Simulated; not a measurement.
Here is a calculation.

Contents of input.yaml:

```yaml
crystal:
  lattice:
    - [4.160937, 0.0, 0.0]
    - [0.0, 4.160937, 0.0]
    - [0.0, 0.0, 3.887643]
  atoms:
    - { symbol: Cu, position: [0.5, 0.0, 0.5] }
    - { symbol: Cu, position: [0.0, 0.5, 0.5] }
    - { symbol: Cu, position: [0.0, 0.0, 0.0] }
    - { symbol: O, position: [0.0, 0.0, 0.5] }
    - { symbol: O, position: [0.5, 0.0, 0.0] }
    - { symbol: O, position: [0.0, 0.5, 0.0] }
kpoints:
  mp_grid: { grid: [7, 7, 7] }
scf:
  occupations: { method: fermi_dirac, width: 0.05 }
hamiltonian:
  xc: pbe
  pseudopotentials: { kind: all_electron, datasets: crystal }
output:
  forces: true
  stress: true
  eigenvalues: true
  efg: {}
```

Potentials or basis: all-electron PAW datasets made for the crystal.

Launch:

```sh
$ dft run input.yaml --threads 4 --pin off --max-ram 12288MiB --backend cpu --events-out ev --progress --plain --runs-dir out
```

**Question.** Estimate the band gap on the k mesh.

**Answer.** None (metal or under the smearing width).

**Question.** Estimate the pressure.

**Answer.** 1.7 GPa.

Stress tensor (GPa, compression positive):
```
2.10 0.00 0.00
0.00 2.10 0.00
0.00 0.00 1.02
```

Caveat: an odd number of electrons without spin polarisation forces a metal; a magnetic or distorted state may lie lower; the run has no spin polarisation; semilocal functionals often make such compounds metallic where correlation or magnetic order opens a gap, which also shifts bond lengths. With open d or f shells a metallic result of PBE can be an artefact of self-interaction; +U or a hybrid may open a gap.

Timing: the run behind this (6 atoms in its input) needed 23 s (wall time) on 4 threads of AMD EPYC (Zen 3), with a peak memory of 1 GiB. The host was shared, and the program was a development build.
